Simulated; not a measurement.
The system is MnPt.

```
Pt Mn
1.0
     2.83000    0.00000    0.00000
     0.00000    2.83000    0.00000
     0.00000    0.00000    3.66000
Pt Mn
1 1
Direct
  0.50000 0.50000 0.50000
  0.00000 0.00000 0.00000
```

Base run:

```yaml
Program: an electronic-structure code
Functional: LDA
Potentials_or_basis: all-electron LAPW, scalar-relativistic
Cutoff: 266 eV (chosen from the basis error)
Basis_error_allowed: 0.001 eV/atom
k_mesh: 9 × 9 × 7
Occupations: fermi-dirac, width 0.05 eV
Spin: collinear spin, ferromagnetic start
Starting_moments: "[0.0, 4.0] μB"
```

Its results: pressure -11.4 GPa; net moment 4.00 μB per cell; site moments Pt +0.34; Mn +3.62 μB.

The run is repeated on the same cell with these changes: functional from LDA to PBE. What comes out?

Pressure 4.3 GPa; net moment 4.16 μB per cell; site moments Pt +0.35; Mn +3.78 μB.

PBE binds less tightly than LDA, so the same cell stands under more pressure.

Wall times with 2 atoms in the input: LDA band structure, 42 s; PBE band structure, 43 s. They ran on 2 threads of Arm Neoverse V1. The times give a sense of scale, and aren't a controlled comparison. The hosts were shared with other jobs. The program was a development build.
